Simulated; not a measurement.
# TiPt: single point with PBE

TiPt:

```
Pt Ti
1.0
     3.19200    0.00000    0.00000
     0.00000    3.19200    0.00000
     0.00000    0.00000    3.19200
Pt Ti
1 1
Direct
  0.00000 0.00000 0.00000
  0.50000 0.50000 0.50000
```

```
Program             : unnamed code
Task                : single point
Functional          : PBE
Potentials or basis : all-electron LAPW, scalar-relativistic
Cutoff              : 255 eV (chosen from the basis error)
Basis error allowed : 0.001 eV/atom
k mesh              : 8 × 8 × 8
Occupations         : gaussian, width 0.05 eV
Spin                : no spin polarisation
```

```yaml
Pressure: -2.0 GPa
Band_gap_on_the_k_mesh: none (metal or under the smearing width)
```

Levels at points of the mesh, in eV from the Fermi level:
| k point | band 24 | band 25 | band 26 | band 27 | band 28 | band 29 | band 30 | band 31 |
| --- | --- | --- | --- | --- | --- | --- | --- | --- |
| (0.00, 0.00, 0.00) | -2.93 | -2.93 | -2.93 | 0.66 | 0.66 | 2.21 | 2.21 | 2.21 |
| (0.00, 0.00, -0.50) | -3.33 | -3.33 | -2.38 | -0.97 | -0.70 | 0.19 | 0.19 | 1.36 |
| (0.00, -0.50, -0.50) | -4.11 | -1.45 | -0.84 | 0.06 | 0.06 | 1.04 | 2.15 | 2.44 |
| (-0.50, -0.50, -0.50) | -1.91 | -1.91 | -1.91 | -1.39 | -1.39 | 2.21 | 2.21 | 3.89 |

It took 13 s on 1 thread of Arm Neoverse V1, with other jobs on the host, peak memory 0.32 GiB.

Spin-orbit coupling is left out, which matters for the levels of Pt.
